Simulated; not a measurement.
A run of the program is set up as follows.

Contents of input.yaml:

```yaml
crystal:
  lattice:
    - [1.5090029946, 0.8712232851, 5.337054717]
    - [-1.5090029946, 0.8712232851, 5.337054717]
    - [0.0, -1.7424465703, 5.337054717]
  atoms:
    - { symbol: Fe, position: [0.5, 0.5, 0.5], spin: 3.0 }
    - { symbol: Na, position: [0.0, 0.0, 0.0] }
    - { symbol: O, position: [0.23486116, 0.23486116, 0.23486116] }
    - { symbol: O, position: [0.76513884, 0.76513884, 0.76513884] }
hamiltonian:
  xc: pbesol
  pseudopotentials: { kind: paw }
magnetization:
  spin_polarized: true
kpoints:
  mp_grid: { grid: [7, 7, 7] }
scf:
  occupations: { method: fermi_dirac, width: 0.05 }
output:
  forces: true
  stress: true
elastic:
  mode: relaxed_ion
  stencil: two_point
```

Potentials or basis: built-in PAW.

Run with:

```bash
$ dft run input.yaml --threads 2 --pin off --max-ram 5632MiB --backend cpu --events-out ev --progress --plain --runs-dir out
```

Problem. Estimate the Voigt bulk modulus.

Solution. 105 GPa.

Problem. What does it give for the band gap on the k mesh?

Solution. None (metal or under the smearing width).

Problem. Estimate the pressure.

Solution. -0.7 GPa.

Problem. What does it give for the absolute moment?

Solution. 4.71 μB per cell.

Stress tensor (GPa, compression positive):
```
-1.27  0.00  0.00
 0.00 -1.27  0.00
 0.00  0.00  0.43
```

Caveat: the elastic tensor has a negative eigenvalue, so either the cell is unstable as it stands or the mesh is too thin; the pressure holds a Pulay correction of +0.6 GPa for the finite cutoff; a cell with one magnetic atom can't hold antiferromagnetic order, which such compounds often take; semilocal functionals often make such compounds metallic where correlation or magnetic order opens a gap, which also shifts bond lengths; the PAW data sets come from PBE, with cores solved anew for the run's functional, which leaves a small shift of forces and pressure. With open d or f shells a metallic result of PBEsol can be an artefact of self-interaction; +U or a hybrid may open a gap.

Cost: the PBEsol elastic-constant run behind this (4 atoms in its input) needed 71 s of wall time on 2 threads of Intel Xeon 6975P-C (Granite Rapids), with a peak memory of 0.61 GiB. The host was shared, and the program was a development build.
